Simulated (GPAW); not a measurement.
BiTe3, 4 atoms in the cell. It takes space group R3m (No. 160, trigonal). Conventional cell: a = 4.317 Å, b = 4.317 Å, c = 24.875 Å, α = 90.00°, β = 90.00°, γ = 120.00°. Around Bi (site symmetry 3m) lie 6 Te at 3.18 to 3.22 Å. Te (site symmetry 3m) is surrounded by 3 Bi at 3.18 Å and 3 Te at 3.27 Å. Te (site symmetry 3m) is surrounded by 3 Bi at 3.22 Å and 3 Te at 3.30 Å. Te (site symmetry 3m) has 6 Te at 3.27 to 3.30 Å as nearest neighbours. The cell comes from a database or a generator and needn't be the stable form of this composition.

- Program: GPAW 26.7.0
- Task: band structure
- Functional: PBE
- Potentials or basis: GPAW PAW data sets (gpaw-data 1.2.1)
- Cutoff: 600 eV
- Basis: pw
- k mesh: 5 × 5 × 5
- Occupations: fermi-dirac, width 0.05 eV
- Spin: no spin polarisation
- Maxiter: 150
- Band path: GLB1,BZGX,QFP1Z,LP
- Band points: 60

Potentials or basis: GPAW PAW data sets (gpaw-data 1.2.1), pw.

Command:

```sh
$ OMP_NUM_THREADS=1 python run.py
```

Hardware: 1 thread of Arm Neoverse V2, on a shared host.

Question: Estimate the wall time of this run.

Answer: It took 7.7 min on 1 thread of Arm Neoverse V2, on a shared host, peak memory 0.67 GiB. Counts: scf iterations 17, plane waves 4503, bands 29, k points 19.
